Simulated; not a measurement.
**TiRu: LDA, GGA and meta-GGA on one cell**

How much do pressure and electronic structure of TiRu hang on the functional? The cell is held and solved under LDA, PBEsol, r²SCAN. Some runs scale the volume too.

Computed with an electronic-structure code (DFT, scalar-relativistic, functionals as named in each step, unless a step's input says otherwise).

## (1) The structure to begin with

Symmetry: Pm-3m, No. 221, cubic system. Conventional cell: a = 3.067 Å, b = 3.067 Å, c = 3.067 Å, α = 90.00°, β = 90.00°, γ = 90.00°. Ti (site symmetry m-3m) is surrounded by 8 Ru at 2.66 Å. Ru (site symmetry m-3m) has 8 Ti at 2.66 Å in its first shell of neighbours.

As a file:

```cif
data_structure
_symmetry_space_group_name_H-M 'Pm-3m'
_symmetry_Int_Tables_number 221
_cell_length_a 3.0670
_cell_length_b 3.0670
_cell_length_c 3.0670
_cell_angle_alpha 90.000
_cell_angle_beta 90.000
_cell_angle_gamma 90.000
_cell_volume 28.85
loop_
_atom_site_label
_atom_site_type_symbol
_atom_site_symmetry_multiplicity
_atom_site_Wyckoff_symbol
_atom_site_fract_x
_atom_site_fract_y
_atom_site_fract_z
_atom_site_occupancy
Ti1 Ti 1 b 0.50000 0.50000 0.50000 1
Ru1 Ru 1 a 0.00000 0.00000 0.00000 1
```

The file gives the conventional cell by its symmetry; the runs use the cell typed in the input.

Atoms are numbered in the order of the input: Ti1, Ru2.

## (2) LDA, LAPW

input.yaml

```yaml
crystal:
  lattice:
    - [3.067, 0.0, 0.0]
    - [0.0, 3.067, 0.0]
    - [0.0, 0.0, 3.067]
  atoms:
    - { symbol: Ti, position: [0.5, 0.5, 0.5] }
    - { symbol: Ru, position: [0.0, 0.0, 0.0] }
kpoints:
  mp_grid: { grid: [12, 12, 12] }
  band_path:
    path:
      - [0.0, 0.0, 0.0]
      - [0.0, 0.5, 0.0]
      - [0.5, 0.5, 0.0]
      - [0.0, 0.0, 0.0]
      - [0.5, 0.5, 0.5]
      - [0.0, 0.5, 0.0]
      - [0.5, 0.5, 0.5]
      - [0.5, 0.5, 0.0]
    npoints: 5
scf:
  occupations: { method: fermi_dirac, width: 0.05 }
hamiltonian:
  xc: lda
  pseudopotentials: { kind: all_electron, lapw: { basis_error: 0.0005 } }
output:
  forces: true
  stress: true
  eigenvalues: true
```

Started as:

```console
$ dft run input.yaml --threads 1 --pin off --max-ram 2048MiB --backend cpu --events-out ev --progress --plain --runs-dir out
```

The log of the run (excerpt; [...] marks lines left out):

```text
LAPW: plane waves up to 8.712 Å⁻¹, error target 5.0e-4 eV per atom; small_component_spin mean_spin; Ti in spheres of 1.306 Å, 12 of its electrons in bands, Dirac shells []; Ru in spheres of 1.350 Å, 32 of its electrons in bands, Dirac shells []
[...]
Pseudopotentials: kind: all_electron
Pseudopotential: Ti, LAPW, valence charge 12, Koelling and Harmon's equation, gaussian nucleus
Pseudopotential: Ru, LAPW, valence charge 32, Koelling and Harmon's equation, gaussian nucleus
Functional definition: SPW92
[...]
Crystal: 2 atoms, lattice volume = 28.850 Å³
Basis set: ecut = 289.19055545973566 eV, 341 PW (Γ), exchange–correlation at level 2
Bands: 27, of which v1, the nominal top of the filled ones, is band 22 counted from 1 (21 counted from 0)
Symmetry: 48 space group operations
Space group: Pm-3m (ITA 221), of the structure as read, at distance tolerance 3.1e-5 Å
k-points: 84 of 1728
[...]
SCF iter   1: F=—  HF=-146361.762115 eV  |F-HF|=—  |Δ(HF+E_count)|=         —  Δρ=6.42e-2  dr2=1.40e0  ethr=3.18e-3  ⟨swp⟩=2.0  Hψ=14751  notcnv=0
[...]
the basis was enlarged: its passes take 1.1 MiB over the memory plan, 1 of 1 planned eigensolver slots
[...]
SCF iter  10: F=-146360.496009 eV  HF=-146360.496009 eV  |F-HF|=2.10e-9  |Δ(HF+E_count)|=   8.62e-7  Δρ=1.77e-5  dr2=9.00e-8  ethr=9.62e-9  ⟨swp⟩=2.0  Hψ=6817  notcnv=0
[...]
NSCF: frozen V_eff on 36 k-points
SCF converged after 10 iterations
Free energy (F): -146360.496009 eV
[...]
E sigma→0 (E₀):  -146360.493734 eV
Entropy (-TS):   -0.004550 eV (-2.275 meV/atom)
Fermi energy:    20.318287 eV
[...]
--- Forces (eV/Å), atoms counted from 1 ---
  atom   1  Ti    -0.00000000     0.00000000     0.00000000
  atom   2  Ru    -0.00000000     0.00000000    -0.00000000
[...]
--- Stress (GPa, compression-positive) ---
      -10.120079       0.000000       0.000000
        0.000000     -10.120079       0.000000
        0.000000       0.000000     -10.120079
  P = ⅓ Tr σ = -10.1201 GPa (-101.201 kbar)
--- Band table (eV; the first three rows and the last of 84) ---
[...]
```

Wall time 32 s (1 thread of Arm Neoverse V1, shared host); peak memory 0.46 GiB.

In short: pressure -10.12 GPa; no gap.

## (3) LDA, PAW

Changes to input.yaml since step 2:

```diff
@@ -25,3 +25,3 @@
   xc: lda
-  pseudopotentials: { kind: all_electron, lapw: { basis_error: 0.0005 } }
+  pseudopotentials: { kind: paw }
 output:
@@ -30 +30,2 @@
   eigenvalues: true
+  efg: { contact_densities: true }
```

Started as:

```console
$ dft run input.yaml --threads 1 --pin off --max-ram 2048MiB --backend cpu --events-out ev --progress --plain --runs-dir out
```

The log of the run (excerpt; [...] marks lines left out):

```text
Ru: output.efg is read without spin–orbit coupling, which moves field gradients at and beside such atoms by some per cent and up to a factor of two; PAW files take it under magnetization.noncollinear and magnetization.spin_orbit
[...]
Pseudopotentials: kind: paw
Pseudopotential: Ti, paw, valence charge 12, recommended cutoff 420 eV (normal)
Pseudopotential: Ru, paw, valence charge 16, recommended cutoff 420 eV (normal)
[... 1 set-up line as earlier in the session ...]
[...]
Crystal: 2 atoms, lattice volume = 28.850 Å³
Basis set: ecut = 420 eV, 587 PW (Γ)
Bands: 18, of which v1, the nominal top of the filled ones, is band 14 counted from 1 (13 counted from 0)
[... 2 set-up lines as earlier in the session ...]
k-points: 84 of 1728
[...]
  atom   1  Ti     0.00000000     0.00000000     0.00000000
  atom   2  Ru    -0.00000000    -0.00000000    -0.00000000
[...]
--- Stress (GPa, compression-positive) ---
      -10.166486       0.000000       0.000000
        0.000000     -10.166486       0.000000
        0.000000       0.000000     -10.166486
  P = ⅓ Tr σ = -10.1665 GPa (-101.665 kbar)
--- PAW observables at the nuclei: V_zz in 10²¹ V/m², potentials from the cell's mean, atoms counted from 1 ---
  atom   1  Ti V_zz =    -0.000000   η = 0.0000   by run symmetry: forbidden
            electrostatic potential = -2537.663243 V   contact ρ = 56427.075680 e/Å³
  atom   2  Ru V_zz =    +0.000000   η = 0.0000   by run symmetry: forbidden
            electrostatic potential = -6800.499392 V   contact ρ = 716488.533954 e/Å³
--- Band table (eV; the first three rows and the last of 84) ---
  k-point 0: bands = ["-53.5572", "-37.5747", "-23.5603", "-23.5603", "-23.5603", "-14.0127", "-14.0127", "-14.0127", "11.7814", "14.0190", "14.0190", "17.4826", "17.4826", "17.4826", "20.4601", "20.4601", "22.2168", "22.2168"]
[...]
```

Run time: 5.2 s. Hardware: 1 thread of Arm Neoverse V1, shared host; peak memory 0.38 GiB.

Read from it: pressure -10.17 GPa; no gap.

## (4) PBEsol, LAPW

Changes to input.yaml since step 3:

```diff
@@ -24,4 +24,4 @@
 hamiltonian:
-  xc: lda
-  pseudopotentials: { kind: paw }
+  xc: pbesol
+  pseudopotentials: { kind: all_electron, lapw: { basis_error: 0.0005 } }
 output:
@@ -30,2 +30 @@
   eigenvalues: true
-  efg: { contact_densities: true }
```

Started as:

```console
$ dft run input.yaml --threads 1 --pin off --max-ram 2048MiB --backend cpu --events-out ev --progress --plain --runs-dir out
```

The log of the run (excerpt; [...] marks lines left out):

```text
LAPW: plane waves up to 8.725 Å⁻¹, error target 5.0e-4 eV per atom; small_component_spin mean_spin; Ti in spheres of 1.307 Å, 12 of its electrons in bands, Dirac shells []; Ru in spheres of 1.349 Å, 32 of its electrons in bands, Dirac shells []
[...]
[... 3 set-up lines as earlier in the session ...]
Functional definition: PBEsol
[...]
Crystal: 2 atoms, lattice volume = 28.850 Å³
Basis set: ecut = 290.01629600476673 eV, 341 PW (Γ), exchange–correlation at level 2
Bands: 27, of which v1, the nominal top of the filled ones, is band 22 counted from 1 (21 counted from 0)
[... 2 set-up lines as earlier in the session ...]
k-points: 84 of 1728
[...]
the basis was enlarged: its passes take 1.3 MiB over the memory plan, 1 of 1 planned eigensolver slots
[...]
SCF iter  11: F=-146442.097368 eV  HF=-146442.097368 eV  |F-HF|=1.08e-8  |Δ(HF+E_count)|=   2.80e-8  Δρ=4.79e-6  dr2=1.08e-8  ethr=5.91e-10  ⟨swp⟩=2.0  Hψ=6816  notcnv=0
[...]
NSCF: frozen V_eff on 36 k-points
SCF converged after 11 iterations
Free energy (F): -146442.097368 eV
[...]
E sigma→0 (E₀):  -146442.095335 eV
Entropy (-TS):   -0.004065 eV (-2.033 meV/atom)
Fermi energy:    20.481589 eV
[...]
--- Forces (eV/Å), atoms counted from 1 ---
  atom   1  Ti    -0.00000000     0.00000000     0.00000000
  atom   2  Ru    -0.00000000     0.00000000     0.00000000
[...]
--- Stress (GPa, compression-positive) ---
       -4.616585       0.000000       0.000000
        0.000000      -4.616585       0.000000
        0.000000       0.000000      -4.616585
  P = ⅓ Tr σ = -4.6166 GPa (-46.166 kbar)
--- Band table (eV; the first three rows and the last of 84) ---
[...]
```

Wall time 34 s (1 thread of Arm Neoverse V1, shared host); peak memory 0.47 GiB.

Result: pressure -4.62 GPa; no gap.

## (5) PBEsol, PAW

Changes to input.yaml since step 4:

```diff
@@ -25,3 +25,3 @@
   xc: pbesol
-  pseudopotentials: { kind: all_electron, lapw: { basis_error: 0.0005 } }
+  pseudopotentials: { kind: paw }
 output:
@@ -30 +30,2 @@
   eigenvalues: true
+  efg: { contact_densities: true }
```

Started as:

```console
$ dft run input.yaml --threads 1 --pin off --max-ram 2048MiB --backend cpu --events-out ev --progress --plain --runs-dir out
```

The log of the run (excerpt; [...] marks lines left out):

```text
Ru: output.efg is read without spin–orbit coupling, which moves field gradients at and beside such atoms by some per cent and up to a factor of two; PAW files take it under magnetization.noncollinear and magnetization.spin_orbit
[...]
[... 4 set-up lines as earlier in the session ...]
[...]
Crystal: 2 atoms, lattice volume = 28.850 Å³
Basis set: ecut = 420 eV, 587 PW (Γ), exchange–correlation on 48×48×48 points (8 copies of the dense FFT grid, shifted against one another)
Bands: 18, of which v1, the nominal top of the filled ones, is band 14 counted from 1 (13 counted from 0)
[... 2 set-up lines as earlier in the session ...]
k-points: 84 of 1728
[...]
  atom   1  Ti     0.00000000    -0.00000000    -0.00000000
  atom   2  Ru    -0.00000000     0.00000000    -0.00000000
[...]
--- Stress (GPa, compression-positive) ---
       -4.583542      -0.000000       0.000000
       -0.000000      -4.583542       0.000000
        0.000000       0.000000      -4.583542
  P = ⅓ Tr σ = -4.5835 GPa (-45.835 kbar)
--- PAW observables at the nuclei: V_zz in 10²¹ V/m², potentials from the cell's mean, atoms counted from 1 ---
  atom   1  Ti V_zz =    -0.000000   η = 0.0000   by run symmetry: forbidden
            electrostatic potential = -2537.614888 V   contact ρ = 56646.477439 e/Å³
  atom   2  Ru V_zz =    +0.000000   η = 0.0000   by run symmetry: forbidden
            electrostatic potential = -6800.376183 V   contact ρ = 718382.479127 e/Å³
--- Band table (eV; the first three rows and the last of 84) ---
  k-point 0: bands = ["-53.4449", "-37.7249", "-23.4151", "-23.4151", "-23.4151", "-13.9607", "-13.9607", "-13.9607", "11.9178", "14.1954", "14.1954", "17.6703", "17.6703", "17.6703", "20.6745", "20.6745", "22.4215", "22.4215"]
[...]
```

Run time: 5.5 s. Hardware: 1 thread of Arm Neoverse V1, shared host; peak memory 0.38 GiB.

Result: pressure -4.58 GPa; no gap.

(Continued in part 2 of 2.)
